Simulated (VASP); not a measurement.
# BeSe, self-consistent run: which settings are enough?

BeSe, P1 (no. 1), 24 atoms in the cell. PBEsol; PAW potentials Se, Be (PBE set). VASP 6.6.1.

Wanted: energy within 10 meV/atom; forces within 0.05 eV/Å.

Cell repeated: 2 × 2 × 3.

Caution: the series after EDIFF ran at its loose choice, so their scatter is partly unfinished convergence.

POSCAR:
```
BeSe
1.0
    0.0000000000      5.0700000000      5.0700000000
    5.0700000000      0.0000000000      5.0700000000
    7.6050000000      7.6050000000      0.0000000000
Se Be
12 12
Direct
    0.3717140000      0.3849260000      0.2480700000
    0.3663040000      0.3772870000      0.5835290000
    0.3760340000      0.3751250000      0.9211800000
    0.3694190000      0.8788500000      0.2502850000
    0.3789970000      0.8724030000      0.5830360000
    0.3860710000      0.8649500000      0.9162590000
    0.8772050000      0.3758220000      0.2509000000
    0.8780580000      0.3717620000      0.5833950000
    0.8735350000      0.3711600000      0.9199640000
    0.8733610000      0.8743860000      0.2546920000
    0.8791770000      0.8737640000      0.5820540000
    0.8752860000      0.8684870000      0.9173760000
    0.0099710000     -0.0123480000     -0.0006370000
    0.0040320000     -0.0009630000      0.3315140000
    0.0016700000     -0.0098800000      0.6686250000
   -0.0005980000      0.4996250000     -0.0000580000
    0.0026880000      0.4943520000      0.3307880000
   -0.0015500000      0.5044700000      0.6624980000
    0.5034260000     -0.0067740000      0.0030190000
    0.5021590000      0.0009990000      0.3352560000
    0.5050420000      0.0090180000      0.6587250000
    0.4944490000      0.5054290000      0.0002680000
    0.4970160000      0.5077690000      0.3338180000
    0.5095340000      0.4967760000      0.6597140000
```

The series start from Plane-wave cutoff (eV): 290; Projection operators (LREAL): Auto, ROPT -0.00025; Electronic threshold (eV): 1e-5; Parallel layout: defaults; Program: vasp_std; Electronic algorithm: ALGO=Normal; Bands a block (NSIM): NSIM=4. Each series keeps the choices made before it, and each single choice may use up half of a tolerance.

## Plane-wave cutoff (eV)

| Plane-wave cutoff (eV) | Energy less reference (meV/atom) | Forces, largest deviation (eV/Å) | SCF iterations | Time (s) |
|---|---|---|---|---|
| 220 | 8 | 0.009 | 13 | 11 |
| 250 | 2 | 0.008 | 13 | 14 |
| 290 | 1 | 0.007 | 13 | 14 |
| 320 | 1 | 0.007 | 13 | 15 |
| 400 (reference) | 0 | 0.000 | 13 | 17 |

Chosen: 250, the loosest value from which every tighter one stays within half of the tolerance.

## Projection operators (LREAL)

| Projection operators (LREAL) | Energy less reference (meV/atom) | Forces, largest deviation (eV/Å) | SCF iterations | Time (s) |
|---|---|---|---|---|
| Auto, ROPT -0.005 | 3 | 0.038 | 13 | 11 |
| Auto, ROPT -0.002 | 0 | 0.036 | 13 | 11 |
| Auto, ROPT -0.001 | 0 | 0.014 | 13 | 12 |
| Auto, ROPT -0.0005 | 0 | 0.007 | 13 | 11 |
| Auto, ROPT -0.00025 | 0 | 0.002 | 13 | 14 |
| Auto, ROPT -0.0001 | 0 | 0.001 | 13 | 16 |
| False (reference) | 0 | 0.000 | 13 | 10 |

Chosen: Auto, ROPT -0.001.

The looser choice saves no time here (12 s against 10 s for False).

## Electronic threshold (eV)

| Electronic threshold (eV) | Energy less reference (meV/atom) | Forces, largest deviation (eV/Å) | SCF iterations | Time (s) |
|---|---|---|---|---|
| 0.001 | 0 | 0.003 | 10 | 9.5 |
| 0.0001 | 0 | 0.000 | 12 | 11 |
| 1e-5 | 0 | 0.000 | 13 | 12 |
| 1e-6 | 0 | 0.000 | 14 | 13 |
| 1e-7 (reference) | 0 | 0.000 | 15 | 14 |

Chosen: 0.001.

## Parallel layout

| Parallel layout | Energy less reference (meV/atom) | Forces, largest deviation (eV/Å) | SCF iterations | Time (s) |
|---|---|---|---|---|
| defaults | 0 | 0.000 | 10 | 9.5 |
| NCORE=2 | 0 | 0.000 | 10 | 8.1 |
| NCORE=4 | 0 | 0.001 | 10 | 8.1 |
| NCORE=8 | 0 | 0.002 | 10 | 7.8 |
| NPAR=2 | 0 | 0.001 | 10 | 8.2 |

Chosen: defaults; no other choice that stays within half of the tolerance saves 30 % of the time.

## Program

| Program | Energy less reference (meV/atom) | Forces, largest deviation (eV/Å) | SCF iterations | Time (s) |
|---|---|---|---|---|
| vasp_std | 0 | 0.000 | 10 | 9.5 |
| vasp_gam | 0 | 0.000 | 10 | 8.1 |

Chosen: vasp_std.

## Electronic algorithm

| Electronic algorithm | Energy less reference (meV/atom) | Forces, largest deviation (eV/Å) | SCF iterations | Time (s) |
|---|---|---|---|---|
| ALGO=Normal | 0 | 0.000 | 10 | 9.5 |
| ALGO=Fast | 0 | 0.005 | 10 | 8.9 |
| ALGO=VeryFast | 0 | 0.009 | 17 | 9.7 |
| ALGO=All ISEARCH=1 | 0 | 0.011 | 12 | 13 |

Chosen: ALGO=Normal.

## Bands a block (NSIM)

| Bands a block (NSIM) | Energy less reference (meV/atom) | Forces, largest deviation (eV/Å) | SCF iterations | Time (s) |
|---|---|---|---|---|
| NSIM=4 | 0 | 0.000 | 10 | 9.5 |
| NSIM=1 | 0 | 0.000 | 10 | 8.9 |
| NSIM=2 | 0 | 0.000 | 10 | 9.4 |
| NSIM=8 | 0 | 0.001 | 10 | 9.7 |
| NSIM=16 | 0 | 0.003 | 10 | 10 |

Chosen: NSIM=4.

## All choices together

| Input | Energy less reference (meV/atom) | Forces, largest deviation (eV/Å) | Time (s) |
|---|---|---|---|
| the program's defaults (naive) | 4 | 0.059 | 4.2 |
| chosen settings | 2 | 0.017 | 9.5 |
| reference settings throughout | 0 | 0.000 | 16 |

The tolerance is met.

The naive input against the chosen one: ISMEAR left to the program instead of 0; SIGMA left to the program instead of 0.03; PREC left to the program instead of Accurate; LASPH left to the program instead of yes; LREAL left to the program instead of Auto; ALGO left to the program instead of Normal; EDIFF left to the program instead of 0.001; NELM left to the program instead of 120; GGA_COMPAT left to the program instead of no.

## The input

INCAR:
```
ALGO = Normal ; EDIFF = 0.001
EFERMI = MIDGAP ; ENCUT = 250
GGA = PS ; GGA_COMPAT = F
ISIF = 2 ; ISMEAR = 0
ISYM = 0 ; LASPH = T
LCHARG = F ; LREAL = Auto
LWAVE = F ; NELM = 120
NSIM = 4 ; PREC = Accurate
ROPT = -0.001 -0.001 ; SIGMA = 0.03
```

KPOINTS:
```
k-points
0
Gamma
  1 1 1
```

Commands:
```
cat potpaw_PBE.64/Se/POTCAR potpaw_PBE.64/Be/POTCAR > POTCAR
mpirun -np 8 vasp_std > vasp.out
```

Limits: Only the k mesh 1 × 1 × 1 was run, so its error is untested.

The chosen input took VASP 6.6.1 9.5 s on 8 cores (AMD EPYC 7R43 (Zen 3)), a shared host.

## An input that fails: Gamma-only program on a mesh of k points

VASP's message: You are using the Gamma-point-only version with more than one k-point or some other non-Gamma k-point.

k mesh: 1 × 1 × 1 becomes 2 × 2 × 2.

Changes against the starting input:
```
- NELM = 120
+ NELM = 81
- vasp_std
+ vasp_gam
(KPOINTS)
-k-points
+Automatic mesh
-  1 1 1
+  2 2 2
+  0 0 0
```
